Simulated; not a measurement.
**Density of states of ZrRh**

```xyz
2
Lattice="3.2950 0.0000 0.0000 0.0000 3.2950 0.0000 0.0000 0.0000 3.2950" Properties=species:S:1:pos:R:3 pbc="T T T"
Zr    1.6475    1.6475    1.6475
Rh    0.0000    0.0000    0.0000
```

The cell is COD entry 1523579, as deposited and not checked against the literature; nothing was relaxed.

Spin polarisation is left out, and whether a magnetic state lies lower isn't shown here.

Theory: DFT, PBE, all-electron LAPW, scalar-relativistic.

Sampling and basis: a Γ-centred 11×11×11 k mesh, Fermi–Dirac smearing of 0.05 eV, basis error target 1 meV/atom, no spin polarisation.

States per eV and cell, averaged over 0.6 eV, from -7.0 to 1.8 eV, with energies (bin centres) from the Fermi level; empty bins are left out. The partial columns, the largest 5 alone, are projections on Löwdin-orthogonalised atomic shells (those that the program's projection atoms carry: the occupied ones and, for some elements, an empty d or f shell; other empty shells have no column), summed over atoms of an element. Weights on diffuse s and p shells depend on that basis and aren't pure angular character.

| E (eV) | total | Rh 4d | Zr 4d | Rh 5s | Zr 5s | Zr 4p |
| --- | --- | --- | --- | --- | --- | --- |
| -6.8 | 0.03 | 0.00 | 0.00 | 0.01 | 0.01 | 0.00 |
| -6.2 | 0.13 | 0.00 | 0.00 | 0.05 | 0.06 | 0.00 |
| -5.6 | 0.23 | 0.01 | 0.01 | 0.09 | 0.11 | 0.00 |
| -5.0 | 0.68 | 0.17 | 0.14 | 0.18 | 0.17 | 0.01 |
| -4.4 | 2.89 | 1.48 | 0.75 | 0.32 | 0.28 | 0.02 |
| -3.8 | 3.30 | 2.12 | 0.84 | 0.13 | 0.18 | 0.02 |
| -3.2 | 4.51 | 3.48 | 0.90 | 0.05 | 0.02 | 0.02 |
| -2.6 | 4.26 | 3.41 | 0.58 | 0.14 | 0.06 | 0.02 |
| -2.0 | 2.52 | 1.74 | 0.46 | 0.11 | 0.13 | 0.02 |
| -1.4 | 1.02 | 0.46 | 0.32 | 0.07 | 0.12 | 0.01 |
| -0.8 | 0.64 | 0.29 | 0.24 | 0.05 | 0.04 | 0.00 |
| -0.2 | 1.67 | 0.72 | 0.76 | 0.09 | 0.05 | 0.00 |
| 0.4 | 2.69 | 0.80 | 1.56 | 0.07 | 0.12 | 0.00 |
| 1.0 | 2.73 | 0.60 | 1.84 | 0.08 | 0.04 | 0.01 |
| 1.6 | 2.37 | 0.33 | 1.75 | 0.12 | 0.03 | 0.00 |

Question: Where is the centre of the filled Rh 4d states between -14 eV and the top of the filled states?

Answer: -2.94 eV from the Fermi level.

Time and hardware: the run behind this (2 atoms in its input) took 31 s of wall time on one thread (processor not recorded). The program was a development build.
